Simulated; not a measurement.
# BaS: how well frozen cores do

Aim: solve BaS at one geometry with full-potential LAPW, PAW with frozen cores and datasets made for this crystal, and see where they agree.

Method: DFT LDA, scalar-relativistic.

### Step 1. The starting structure

The structure is cubic, space group Fm-3m (No. 225). The conventional cell has a = 6.388 Å, b = 6.388 Å, c = 6.388 Å, α = 90.00°, β = 90.00°, γ = 90.00°. Ba (site symmetry m-3m) has 6 S at 3.19 Å as nearest neighbours. Around S (site symmetry m-3m) lie 6 Ba at 3.19 Å.

Coordinates:

```cif
data_structure
_symmetry_space_group_name_H-M 'P 1'
_symmetry_Int_Tables_number 1
_cell_length_a 4.5166
_cell_length_b 4.5166
_cell_length_c 4.5166
_cell_angle_alpha 60.000
_cell_angle_beta 60.000
_cell_angle_gamma 60.000
_cell_volume 65.15
loop_
_atom_site_label
_atom_site_type_symbol
_atom_site_fract_x
_atom_site_fract_y
_atom_site_fract_z
_atom_site_occupancy
Ba1 Ba 0.00000 0.00000 0.00000 1
S1 S 0.50000 0.50000 0.50000 1
```

The structure is an experimental refinement, used without relaxation.

Atoms are numbered in the order of the input: Ba1, S2.

### Step 2. Full-potential LAPW

The input, input.yaml:

```yaml
crystal:
  lattice:
    - [0.0, 3.19375, 3.19375]
    - [3.19375, 0.0, 3.19375]
    - [3.19375, 3.19375, 0.0]
  atoms:
    - { symbol: Ba, position: [0.0, 0.0, 0.0] }
    - { symbol: S, position: [0.5, 0.5, 0.5] }
kpoints:
  mp_grid: { grid: [7, 7, 7] }
  band_path:
    path:
      - [0.0, 0.0, 0.0]
      - [0.5, 0.0, 0.5]
      - [0.625, 0.25, 0.625]
      - [0.375, 0.375, 0.75]
      - [0.0, 0.0, 0.0]
      - [0.5, 0.5, 0.5]
      - [0.5, 0.25, 0.75]
      - [0.5, 0.0, 0.5]
    npoints: 14
scf:
  occupations: { method: fermi_dirac, width: 0.01 }
hamiltonian:
  xc: lda
  pseudopotentials: { kind: all_electron, lapw: { basis_error: 0.00025 } }
output:
  forces: true
  stress: true
  eigenvalues: true
  populations: true
  dos: { projected: true, de: 0.2, e_range: [-14, 8] }
```

Started as:

```bash
dft run input.yaml --threads 1 --pin off --max-ram 3072MiB --backend cpu --events-out ev --progress --plain --runs-dir out
```

### Step 3. PAW with frozen cores

Changes to input.yaml since step 2:

```diff
@@ -25,3 +25,3 @@
   xc: lda
-  pseudopotentials: { kind: all_electron, lapw: { basis_error: 0.00025 } }
+  pseudopotentials: { kind: paw }
 output:
@@ -30,3 +30,9 @@
   eigenvalues: true
+  efg: { contact_densities: true }
   populations: true
+  bader: true
   dos: { projected: true, de: 0.2, e_range: [-14, 8] }
+  write_density: true
+  write_potential: true
+  elf: true
+  volumetric_format: npy
```

### Step 4. Datasets made for this crystal

Changes to input.yaml since step 3:

```diff
@@ -20,3 +20,3 @@
       - [0.5, 0.0, 0.5]
-    npoints: 14
+    npoints: 8
 scf:
@@ -25,3 +25,3 @@
   xc: lda
-  pseudopotentials: { kind: paw }
+  pseudopotentials: { kind: all_electron, datasets: crystal }
 output:
@@ -31,8 +31 @@
   efg: { contact_densities: true }
-  populations: true
-  bader: true
-  dos: { projected: true, de: 0.2, e_range: [-14, 8] }
-  write_density: true
-  write_potential: true
-  elf: true
-  volumetric_format: npy
```

(Steps that only read results are left out.)

What does the calculation give? Wanted: pressure; gap; Bader charges; highest ELF.

As calculated:

| quantity | value |
| --- | --- |
| pressure | LAPW -2.47, PAW -2.47, crystal datasets -2.47 GPa |
| gap (LAPW) | 2.01 eV, indirect from Γ to X |
| Bader charges (PAW) | Ba1 +1.38, S2 -1.38 e |
| highest ELF (PAW) | 0.87, 0.85 Å from S |

The pressure of -2.5 GPa pushes the cell to shrink, with the atoms held in place. The gap is 2.01 eV, indirect from Γ to X. Spin-orbit coupling is left out, though the cell holds Ba; it can shift such gaps by tenths of an eV. Against the measured gap of BaS, 3.806 eV (indirect; 2 K; a printed reference work, monograph, original work of 1988), the calculated 2.01 eV is off by -47.3 %. Semilocal functionals fall short of gaps. The calculation has no temperature and no excitons, and leaves out spin-orbit coupling. The top eV of the valence band is mostly S 3p (96 % of the projected weight). The projection holds only the free atom's occupied shells (Ba 6s, Ba 5p, S 3s, S 3p in this range). PAW lies less than 0.01 GPa from LAPW in pressure and less than 0.01 eV in the gap.

**Sources of the measured values.**

Barium sulfide (BaS), rock-salt phase: experimental values

The values concern crystalline BaS in the rock-salt structure (Fm-3m), the stable form at ambient pressure. All except the X-ray emission energy are compiled in reference works and serve as general benchmarks, not as fine tests.

The cubic cell edge is 6.3875 Å at 294.15 K [5]; other compiled values are 6.384 Å [3] and 6.39 Å [4]. Thermal expansion makes the room-temperature edge larger than that of a static lattice at zero kelvin, by roughly 0.01–0.02 Å, and zero-point motion adds a smaller expansion. The compiled density is 4.25 g/cm³ [14], slightly below the value of about 4.3 g/cm³ that the cell edge implies.

The standard enthalpy of formation from the elements is −460.2 kJ/mol at 298 K [7], also compiled as −460 kJ/mol [8] and −460.0 kJ/mol [9]. The standard entropy is 78.2 ± 1.3 J/(K mol) at 298 K [1], with the same central value in a second work [2]. The molar heat capacity Cp is 49.4 J/(K mol) at 298.15 K [12].

At 2 K, the indirect gap from the valence band at Γ to the conduction band at X is 3.806 eV, and the direct gaps are 3.941 eV at X and 5.229 eV at Γ [3]. These are optical energies, probably of excitonic structures, so the corresponding quasiparticle gaps should be somewhat larger. A band gap of 3.78 eV is also compiled [11]. The excitonic absorption edge, read at the point of maximum slope, lies at approximately 4 eV [10]. Exciton binding places such an edge below the corresponding quasiparticle gap, and zero-point motion is expected to lower it further relative to a static-lattice calculation.

For the infrared-active mode, one work gives TO and LO wavenumbers of 158 and 230 cm⁻¹ [6], another 150 and 246 cm⁻¹ from infrared reflection [3]. The LO–TO splitting is thus 72 or 96 cm⁻¹. The static dielectric constant from infrared reflection is 11.3 [3].

In soft X-ray emission at the S L2,3 edge, a feature at about 147.1 ± 0.1 eV is assigned to emission involving bands derived from Ba 5p, after alignment of the measured and calculated energy scales [15]. The sample was commercial 99.7% powder, pressed on carbon tape and handled without air exposure. This is an absolute emission energy, not a depth below the valence band maximum.

Three values call for caution. A doublet splitting of 0.17 eV at the absorption edge is ascribed to the Γ exciton [10], but the edge lies near the direct gap at X, far below that at Γ, so the label is doubtful. An old cohesive energy of 226 kcal/mol, relative to neutral atoms [16], exceeds the roughly 220 kcal/mol implied by the formation enthalpy and usual atomization data. The dielectric constant of 19.27 at 1 MHz [13] is an old value, well above the later 11.3, and is unsuitable as a benchmark.

Sources

[1] a printed reference work, on thermochemical data of barium and beryllium compounds
[2] a printed reference work, on standard thermodynamic properties of inorganic substances
[3] a printed reference work, on optical properties of alkaline earth chalcogenide phosphors
[4] a printed reference work, on common cubic crystal structures and lattice constants
[5] a printed reference work, on lattice parameters of rock-salt type crystals
[6] a printed reference work, on refractive indices and optical phonon modes of crystals
[7] a printed reference work, on standard thermochemical data of inorganic substances
[8] a printed reference work, on thermodynamic functions of common elements and compounds
[9] a printed reference work, on standard thermodynamic data of inorganic compounds
[10] a printed reference work, on vacuum ultraviolet spectra of alkaline-earth sulphides
[11] a printed reference work, on electroluminescence in alkaline earth sulphide phosphors
[12] a printed reference work, on standard thermochemical properties of inorganic substances
[13] a printed reference work, on properties of refractory silicides, sulfides and tellurides
[14] a printed reference work, on physical properties of inorganic compounds
[15] "Satellite-Dominated Sulfur L2,3 X-ray Emission of Alkaline Earth Metal Sulfides" (2023, doi:10.1021/acsomega.2c07228)
[16] a printed reference work, on cohesive energies of ionic crystals

A printed reference work, monograph, original work of 1988 reports, for a bulk crystal of BaS at 2 K: band gap 3.806 eV (indirect).

Cost: 3 timed runs behind this (inputs of 2 atoms) took 4.9 to 7.9 s of wall time each, on one thread of AMD EPYC 9R45 (Zen 5). The hosts were shared, and the program was a development build.
